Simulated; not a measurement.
# Structures of SiTe$_{2}$: which is lowest?

Plane-wave DFT with scalar-relativistic PAW potentials, cutoff 420 eV, Γ-centred meshes chosen by cell and gap, Gaussian smearing with energies taken to zero width. Every cell was relaxed (cell and atoms) in a run of its own, within the symmetry of its start. Functional: LDA.

Relaxed structures (starts from databases or built by putting these elements on another compound's sites):
A. Fddd, 12 atoms in the computed cell, a = 6.272 Å, b = 15.807 Å, c = 20.559 Å; sites (symmetry × multiplicity) Si ..2 × 16, Te -1 × 16 + .2. × 16; start: built
B. Pnnm, 6 atoms in the computed cell, a = 5.327 Å, b = 7.455 Å, c = 3.852 Å; sites (symmetry × multiplicity) Te ..m × 4, Si ..2/m × 2; start: built
C. R32, 9 atoms in the computed cell, a = 11.101 Å, c = 11.454 Å; sites (symmetry × multiplicity) Si .2 × 9, Te .2 × 9 + .2 × 9; start: built
D. I-42d, 6 atoms in the computed cell, a = 6.222 Å, c = 9.685 Å; sites (symmetry × multiplicity) Si -4.. × 4, Te .2. × 8; start: built

Rank them by energy. Could pressure change the order?

| structure | group | E − E(lowest) (meV/atom) | V (Å³/atom) | gap on mesh (eV) |
| --- | --- | --- | --- | --- |
| D | I-42d | 0.0 | 31.25 | 0.64 |
| B | Pnnm | 161 | 25.49 | 0.00 |
| C | R32 | 256 | 45.27 | 0.00 |
| A | Fddd | 421 | 42.46 | 0.00 |

D is lowest, 161 meV/atom under B. B is denser by 5.76 Å³/atom, so pressure favours it: ΔE/ΔV, with ΔE in eV and 1 eV/Å³ = 160.2 GPa, gives about 4.5 GPa for equal enthalpy if both cells were rigid, a rough figure since the two compress differently. Other structures may lie lower than all of these, and vibrations aren't counted.

Spin-orbit coupling is left out, which matters for the bands of heavy elements.

Time and hardware: 4 timed runs behind this (LDA cell relaxation; inputs of 6 to 12 atoms) needed 24 s to 5.8 min of wall time each, on 1 to 2 threads of various AMD EPYC and Arm Neoverse processors. Launch command of the longest: `dft run input.yaml --threads 1 --pin off --max-ram 2560MiB --backend cpu --events-out ev --progress --plain --runs-dir out`. The hosts were shared with other jobs. The program was a development build.
